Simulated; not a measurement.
# Nb (bcc): from the first guess to the electronic structure

Task: find the zero-pressure cell of Nb (bcc) and describe its electrons. Whether the element takes this structure at low temperature is a separate question.

Method: DFT LDA, scalar-relativistic, plane waves, PAW.

**What was measured.**

In body-centred cubic niobium, a metal bound largely by its 4d electrons, each atom has eight nearest neighbours and six more one cell edge away. X-ray diffraction on annealed rolled foil gives that edge as a = 3.301 Å [3]. EXAFS on an 8 µm foil treated in vacuum at 900 °C puts the two shells at 2.850 ± 0.005 and 3.289 ± 0.007 Å [1]. The second distance is 0.012 Å below the diffraction edge; vibration across the bond would lengthen an EXAFS distance, so it does not explain the difference. A static lattice should be smaller than one at room temperature, by roughly 0.005 Å from thermal expansion and a little more from zero-point motion.

The metallic Nb 3d₅/₂ level lies at 202.5 eV at 473 K, fitted as a weak component beneath native oxide [2].

The superconducting transition was measured here on films. Resistance gives 7.5 K for a sputtered layer on NbP, against a quoted bulk value of 9.3 K [4], and 8.36 ± 0.03 K for a film on sapphire with the radiation shield closed, or 8.00 K with it open [5]; the sensor sat near the sample and not on the film, so these two readings differ through thermometry rather than through the film itself. The quality factor of a niobium-coated microwave cavity indicates 9 K [6]. Disorder and dissolved oxygen, which both lower the transition temperature, may contribute to the film values below that of the bulk.

Sources

[1] "High-temperature treatments of niobium under high vacuum, dilute air- and nitro­gen-atmospheres as investigated by in situ X-ray absorption spectroscopy" (2021, doi:10.1107/S1600577520013557)
[2] "Selective thermal evolution of native oxide layer in Nb and Nb3Sn-coated SRF grade Nb: An in-situ angular XPS study" (2023, arXiv:2304.06112)
[3] "Mössbauer and X-ray Studies of Radiation-Induced Processes in Nb–Zr Alloys Implanted with 57Fe Ions" (2023, doi:10.3390/ma16103813)
[4] "Conductance spectra of (Nb, Pb, In)/NbP -- superconductor/Weyl semimetal junctions" (2019, arXiv:1908.07359)
[5] "Combined Raman spectroscopy and electrical transport measurements in ultra-high vacuum down to 3.7 K" (2024, arXiv:2410.03271)
[6] "Development and characterization of Nb3Sn/Al2O3 superconducting multilayers for particle accelerators" (2021, doi:10.1038/s41598-021-87119-9)

The values used for the comparison:

“On the preparation and electronic properties of clean superconducting Nb(110) surfaces”, 2019, arxiv:1906.07796 quotes, for a bulk crystal of Nb: lattice constant a 3.296 Å.

How close the calculation comes is told below.

## (1) The system as given

Symmetry: Im-3m, No. 229, cubic system. The conventional cell has a = 3.300 Å, b = 3.300 Å, c = 3.300 Å, α = 90.00°, β = 90.00°, γ = 90.00°. Nb (site symmetry m-3m) has 8 Nb at 2.86 Å as nearest neighbours.

Coordinates:

```xyz
1
Lattice="-1.6500 1.6500 1.6500 1.6500 -1.6500 1.6500 1.6500 1.6500 -1.6500" Properties=species:S:1:pos:R:3 pbc="T T T"
Nb    0.0000    0.0000    0.0000
```

## (2) At the starting volume

Input file input.yaml:

```yaml
crystal:
  lattice:
    - [-1.65, 1.65, 1.65]
    - [1.65, -1.65, 1.65]
    - [1.65, 1.65, -1.65]
  atoms:
    - { symbol: Nb, position: [0.0, 0.0, 0.0] }
basis:
  ecutwfc: 420
  ecutrho_ratio: 4
kpoints:
  mp_grid: { grid: [18, 18, 18] }
hamiltonian:
  xc: lda
scf:
  occupations: { method: gaussian, width: 0.05 }
output:
  forces: true
  stress: true
  eigenvalues: true
```

What it wrote, shortened:

```text
Warning: RAYON_NUM_THREADS=4 ignored (pool sized by the plan → 4); use --threads N
[...]
Pseudopotentials: kind: paw
Pseudopotential: Nb, paw, valence charge 13, recommended cutoff 420 eV (normal), Nb.paw
Functional definition: SPW92
[...]
Crystal: 1 atoms, lattice volume = 17.968 Å³
Basis set: ecut = 420 eV, 369 PW (Γ)
Bands: 11, of which v1, the nominal top of the filled ones, is band 7 counted from 1 (6 counted from 0)
Symmetry: 48 space group operations
Space group: Im-3m (ITA 229), of the structure as read, at distance tolerance 2.6e-5 Å
k-points: 195 of 5832
[...]
SCF iter   1: F=—  HF=-4442.575272 eV  |F-HF|=—  |Δ(HF+E_count)|=         —  Δρ=6.41e-3  dr2=2.25e-3  ethr=1.77e-3  ⟨swp⟩=5.1  Hψ=12606  notcnv=0
[...]
SCF iter   6: F=-4442.574696 eV  HF=-4442.574696 eV  |F-HF|=4.55e-9  |Δ(HF+E_count)|=   4.50e-8  Δρ=8.43e-6  dr2=5.85e-9  ethr=7.69e-10  ⟨swp⟩=5.0  Hψ=6790  notcnv=0
[...]
SCF converged after 6 iterations
Free energy (F): -4442.574696 eV
[...]
E sigma→0 (E₀):  -4442.573856 eV
Entropy (-TS):   -0.001680 eV (-1.680 meV/atom)
Fermi energy:    17.530571 eV
[...]
--- Forces (eV/Å), atoms counted from 1 ---
  atom   1  Nb    -0.00000000    -0.00000000     0.00000000
[...]
--- Stress (GPa, compression-positive) ---
       -8.380724       0.000000       0.000000
        0.000000      -8.380724      -0.000000
        0.000000       0.000000      -8.380724
  P = ⅓ Tr σ = -8.3807 GPa (-83.807 kbar)
--- Band table (eV; the first three rows and the last of 195) ---
  k-point 0: bands = ["-36.6585", "-12.0077", "-12.0077", "-12.0077", "11.6258", "17.8910", "17.8910", "17.8910", "20.8000", "20.8000", "31.7244"]
[...]
```

It took 0.59 s on 4 threads of an x86-64 CPU, shared host; peak memory 0.37 GiB.

Read off: volume 17.968 Å³/atom, pressure -8.38 GPa, a metal on this mesh.

## (3) Next volume: 16.965 Å³/atom

input.yaml, as its differences from that of step 2:

```diff
@@ -2,5 +2,5 @@
   lattice:
-    - [-1.65, 1.65, 1.65]
-    - [1.65, -1.65, 1.65]
-    - [1.65, 1.65, -1.65]
+    - [-1.6186799261, 1.6186799261, 1.6186799261]
+    - [1.6186799261, -1.6186799261, 1.6186799261]
+    - [1.6186799261, 1.6186799261, -1.6186799261]
   atoms:
```

What it wrote, shortened:

```text
Warning: RAYON_NUM_THREADS=4 ignored (pool sized by the plan → 4); use --threads N
[...]
[... 3 set-up lines as earlier in the session ...]
[...]
Crystal: 1 atoms, lattice volume = 16.965 Å³
Basis set: ecut = 420 eV, 321 PW (Γ)
Bands: 11, of which v1, the nominal top of the filled ones, is band 7 counted from 1 (6 counted from 0)
[... 2 set-up lines as earlier in the session ...]
k-points: 195 of 5832
[...]
SCF iter   1: F=—  HF=-4442.597212 eV  |F-HF|=—  |Δ(HF+E_count)|=         —  Δρ=6.89e-3  dr2=2.48e-3  ethr=1.77e-3  ⟨swp⟩=5.1  Hψ=12675  notcnv=0
[...]
SCF iter   6: F=-4442.596553 eV  HF=-4442.596553 eV  |F-HF|=2.04e-9  |Δ(HF+E_count)|=   2.57e-8  Δρ=6.00e-6  dr2=2.64e-9  ethr=4.37e-10  ⟨swp⟩=3.3  Hψ=8372  notcnv=0
[...]
SCF converged after 6 iterations
Free energy (F): -4442.596553 eV
[...]
E sigma→0 (E₀):  -4442.595720 eV
Entropy (-TS):   -0.001667 eV (-1.667 meV/atom)
Fermi energy:    18.772251 eV
[...]
--- Forces (eV/Å), atoms counted from 1 ---
  atom   1  Nb     0.00000000     0.00000000    -0.00000000
[...]
--- Stress (GPa, compression-positive) ---
        1.846841       0.000000       0.000000
       -0.000000       1.846841      -0.000000
       -0.000000       0.000000       1.846841
  P = ⅓ Tr σ = 1.8468 GPa (18.468 kbar)
--- Band table (eV; the first three rows and the last of 195) ---
  k-point 0: bands = ["-35.3813", "-10.5931", "-10.5931", "-10.5931", "12.7531", "19.0854", "19.0854", "19.0854", "22.1919", "22.1919", "33.0837"]
[...]
```

Wall time 0.55 s (4 threads of an x86-64 CPU, shared host); peak memory 0.36 GiB.

Read off: volume 16.965 Å³/atom, pressure 1.85 GPa, metallic.

## (4) Volume 17.124 Å³/atom

input.yaml, as its differences from that of step 3:

```diff
@@ -2,5 +2,5 @@
   lattice:
-    - [-1.6186799261, 1.6186799261, 1.6186799261]
-    - [1.6186799261, -1.6186799261, 1.6186799261]
-    - [1.6186799261, 1.6186799261, -1.6186799261]
+    - [-1.6237278706, 1.6237278706, 1.6237278706]
+    - [1.6237278706, -1.6237278706, 1.6237278706]
+    - [1.6237278706, 1.6237278706, -1.6237278706]
   atoms:
```

What it wrote, shortened:

```text
Warning: RAYON_NUM_THREADS=4 ignored (pool sized by the plan → 4); use --threads N
[...]
[... 3 set-up lines as earlier in the session ...]
[...]
Crystal: 1 atoms, lattice volume = 17.124 Å³
Basis set: ecut = 420 eV, 321 PW (Γ)
Bands: 11, of which v1, the nominal top of the filled ones, is band 7 counted from 1 (6 counted from 0)
[... 2 set-up lines as earlier in the session ...]
k-points: 195 of 5832
[...]
SCF iter   1: F=—  HF=-4442.598150 eV  |F-HF|=—  |Δ(HF+E_count)|=         —  Δρ=6.84e-3  dr2=2.50e-3  ethr=1.77e-3  ⟨swp⟩=5.1  Hψ=12657  notcnv=0
[...]
SCF iter   6: F=-4442.597488 eV  HF=-4442.597488 eV  |F-HF|=1.97e-9  |Δ(HF+E_count)|=   2.49e-8  Δρ=5.84e-6  dr2=2.55e-9  ethr=4.23e-10  ⟨swp⟩=3.4  Hψ=8367  notcnv=0
[...]
SCF converged after 6 iterations
Free energy (F): -4442.597488 eV
[...]
E sigma→0 (E₀):  -4442.596704 eV
Entropy (-TS):   -0.001567 eV (-1.567 meV/atom)
Fermi energy:    18.567876 eV
[...]
--- Forces (eV/Å), atoms counted from 1 ---
  atom   1  Nb    -0.00000000     0.00000000     0.00000000
[...]
--- Stress (GPa, compression-positive) ---
        0.046340       0.000000       0.000000
        0.000000       0.046340      -0.000000
        0.000000       0.000000       0.046340
  P = ⅓ Tr σ = 0.0463 GPa (0.463 kbar)
--- Band table (eV; the first three rows and the last of 195) ---
  k-point 0: bands = ["-35.5920", "-10.8279", "-10.8279", "-10.8279", "12.5640", "18.8874", "18.8874", "18.8874", "21.9614", "21.9614", "32.8596"]
[...]
```

Run time: 0.5 s. Hardware: 4 threads of an x86-64 CPU, shared host; peak memory 0.36 GiB.

In short: volume 17.124 Å³/atom, pressure 0.05 GPa, a metal on this mesh.

## (5) Pressure against volume so far

| step | level | mesh | relaxed | volume (Å³/atom) | pressure (GPa) |
| --- | --- | --- | --- | --- | --- |
| 2 | LDA | 18×18×18 | nothing | 17.968 | -8.38 |
| 3 | LDA | 18×18×18 | nothing | 16.965 | 1.85 |
| 4 | LDA | 18×18×18 | nothing | 17.124 | 0.05 |

The cell before and after:

| cell as typed | before | after | change |
| --- | --- | --- | --- |
| a (Å) | 2.858 | 2.812 | -1.6 % |
| b (Å) | 2.858 | 2.812 | -1.6 % |
| c (Å) | 2.858 | 2.812 | -1.6 % |
| volume (Å³/atom) | 17.968 | 17.124 | -4.7 % |
| shortest distance (Å) | 2.858 | 2.812 | -1.6 % |
| space group | Im-3m | Im-3m | same |

## (6) The electronic structure

input.yaml, as its differences from that of step 4:

```diff
@@ -12,2 +12,7 @@
   mp_grid: { grid: [18, 18, 18] }
+  band_path:
+    path:
+      - [[0.0, 0.0, 0.0], [0.5, -0.5, 0.5], [0.0, 0.0, 0.5], [0.0, 0.0, 0.0], [0.25, 0.25, 0.25], [0.5, -0.5, 0.5]]
+      - [[0.25, 0.25, 0.25], [0.0, 0.0, 0.5]]
+    npoints: 14
 hamiltonian:
@@ -20 +25,4 @@
   eigenvalues: true
+  populations: true
+  dos: { projected: true, de: 0.02, nscf_kmesh: { grid: [27, 27, 27] } }
+  bader: true
```

What it wrote, shortened:

```text
Warning: RAYON_NUM_THREADS=4 ignored (pool sized by the plan → 4); use --threads N
[...]
[... 3 set-up lines as earlier in the session ...]
[...]
Crystal: 1 atoms, lattice volume = 17.124 Å³
Basis set: ecut = 420 eV, 321 PW (Γ)
Bands: 11, of which v1, the nominal top of the filled ones, is band 7 counted from 1 (6 counted from 0)
[... 2 set-up lines as earlier in the session ...]
k-points: 195 of 5832
[...]
SCF iter   1: F=—  HF=-4442.598150 eV  |F-HF|=—  |Δ(HF+E_count)|=         —  Δρ=6.84e-3  dr2=2.50e-3  ethr=1.77e-3  ⟨swp⟩=5.1  Hψ=12657  notcnv=0
[...]
SCF iter   6: F=-4442.597488 eV  HF=-4442.597488 eV  |F-HF|=1.97e-9  |Δ(HF+E_count)|=   2.49e-8  Δρ=5.84e-6  dr2=2.55e-9  ethr=4.23e-10  ⟨swp⟩=3.4  Hψ=8367  notcnv=0
[...]
NSCF: frozen V_eff on 86 k-points
NSCF: frozen V_eff on 560 k-points
SCF converged after 6 iterations
Free energy (F): -4442.597488 eV
[...]
E sigma→0 (E₀):  -4442.596704 eV
Entropy (-TS):   -0.001567 eV (-1.567 meV/atom)
Fermi energy:    18.567876 eV
[...]
--- Forces (eV/Å), atoms counted from 1 ---
  atom   1  Nb     0.00000000     0.00000000    -0.00000000
[...]
--- Stress (GPa, compression-positive) ---
        0.046340      -0.000000      -0.000000
        0.000000       0.046340       0.000000
        0.000000       0.000000       0.046340
  P = ⅓ Tr σ = 0.0463 GPa (0.463 kbar)
--- Band table (eV; the first three rows and the last of 195) ---
  k-point 0: bands = ["-35.5920", "-10.8279", "-10.8279", "-10.8279", "12.5640", "18.8874", "18.8874", "18.8874", "21.9614", "21.9614", "32.8596"]
[...]
--- Löwdin populations: 1 site ---
  site symbol       q [e]
     0     Nb     12.9617
  spilling = 0.002945 (of n_electrons = 13.000000)
--- Bader charges: 1 site ---
  site symbol  charge [e]  shift [e]
     0     Nb      0.0000     0.0000
  estimated error of the sums over rays = 2.4e-7 e
```

Wall time 3 s (4 threads of an x86-64 CPU, shared host); peak memory 0.37 GiB.

This gives: volume 17.124 Å³/atom, pressure 0.05 GPa, metallic.

Band energies at the corners of the path (eV from the Fermi level), the three nearest on each side:

| point | filled | empty |
| --- | --- | --- |
| Γ | -6.00 | 0.32 0.32 0.32 |
| H | -4.04 -4.04 | 5.97 5.97 5.97 |
| N | -3.95 -1.84 | 2.60 3.46 4.18 |
| P | -1.11 -1.11 -1.11 | 4.33 4.33 |

Empty levels over 7.0 eV, where the set of bands solved is no longer complete, are left out.

Where fewer filled levels are listed, no further ones lie within 9 eV under the Fermi level in the band file.

Bands that cross the Fermi level on the path (counted from 0), with the number of crossings: 5: 3, 6: 7.

Counts of states by energy window, in eV from the Fermi level:

| from | to | total | Nb 4d | Nb 5s |
| --- | --- | --- | --- | --- |
| -7 | -6 | 0.00 | 0.00 | 0.00 |
| -6 | -5 | 0.04 | 0.00 | 0.03 |
| -5 | -4 | 0.11 | 0.01 | 0.08 |
| -4 | -3 | 0.81 | 0.57 | 0.20 |
| -3 | -2 | 1.18 | 1.01 | 0.13 |
| -2 | -1 | 1.41 | 1.36 | 0.02 |
| -1 | 0 | 1.37 | 1.21 | 0.10 |
| 0 | 1 | 0.78 | 0.65 | 0.08 |
| 1 | 2 | 0.56 | 0.48 | 0.03 |
| 2 | 3 | 0.99 | 0.94 | 0.02 |
| 3 | 4 | 1.28 | 1.25 | 0.01 |
| 4 | 5 | 1.50 | 1.37 | 0.09 |
| 5 | 6 | 0.62 | 0.46 | 0.11 |

The projection uses the shells of the potentials' files: it has no valence p orbitals on Nb, so such weight is missing from the shares.

## (7) Summary of results

| quantity | value |
| --- | --- |
| space group | Im-3m (No. 229) |
| conventional cell | a = 3.247 Å, b = 3.247 Å, c = 3.247 Å, α = 90.00°, β = 90.00°, γ = 90.00° |
| volume | 17.124 Å³/atom |
| pressure | 0.05 GPa |
| gap | none (metal) |
| states at the Fermi level | 1.4 per eV per cell |

What this shows: From the first run shown, the volume went from 17.97 to 17.12 Å³/atom (-4.7 %) in 3 runs, where the pressure is zero within 0.05 GPa. Bands cross the Fermi level, so it is a metal at this level; the largest share of the states at the Fermi level is Nb 4d (88 % of the projected weight). Against the measured lattice constant a of Nb, 3.296 Å (quoted in “On the preparation and electronic properties of clean superconducting Nb(110) surfaces”, 2019, arxiv:1906.07796), the calculated 3.247 Å is off by -1.5 %. The calculation is for 0 K without zero-point motion.
